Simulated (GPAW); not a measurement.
Runs of GPAW 26.7.0 on Zn. The structure is cubic, space group Fm-3m (No. 225). Conventional cell: a = 3.930 Å, b = 3.930 Å, c = 3.930 Å, α = 90.00°, β = 90.00°, γ = 90.00°. Around Zn (site symmetry m-3m) lie 12 Zn at 2.78 Å. This isn't the form of Zn at room conditions, which is hcp.

```csv
level,potentials or basis,eigensolver,gap on the mesh (eV),pressure (GPa),relaxed volume (Å³/atom)
RPBE,"the program's PAW data sets (release 1.2.1) made for this functional, pw",-,none,0.1,15.75
revPBE,"the program's PAW data sets (release 1.2.1) made for this functional, pw",-,none,0.1,(a)
BLYP,"PAW data sets generated in the run's folder for this functional, pw",davidson,none,0.0,16.74
TPSS,"GPAW PAW data sets (gpaw-data 1.2.1), pw",davidson,none,0.0,14.18
PW91,"PAW data sets generated in the run's folder for this functional, pw",-,none,0.0,(b)
```

Alike in all rows: task relaxation of cell and atoms; no spin polarisation; cell relaxed; k mesh 10 × 10 × 10; cutoff (eV) 600; smearing fermi-dirac 0.05 eV.

Problem. Fill in the values left out.

Solution. (a) 15.54; (b) 15.03.

Caveats: the real-space grid changes only in steps as the cell moves; the PAW data sets were made with another functional, which shifts forces and pressure a little (some runs).

A gap of «none» marks a metal or a gap under the smearing width.

Runs at the PBE level aren't shown here.

Wall-clock times: RPBE cell relaxation, 14 s; revPBE cell relaxation, 16 s; PW91 cell relaxation, 16 s; BLYP cell relaxation, 22 s; TPSS cell relaxation, 70 s. They ran on one thread of Arm Neoverse V2. Each time covers all that its run computed. The hosts were shared, so the times are rough.
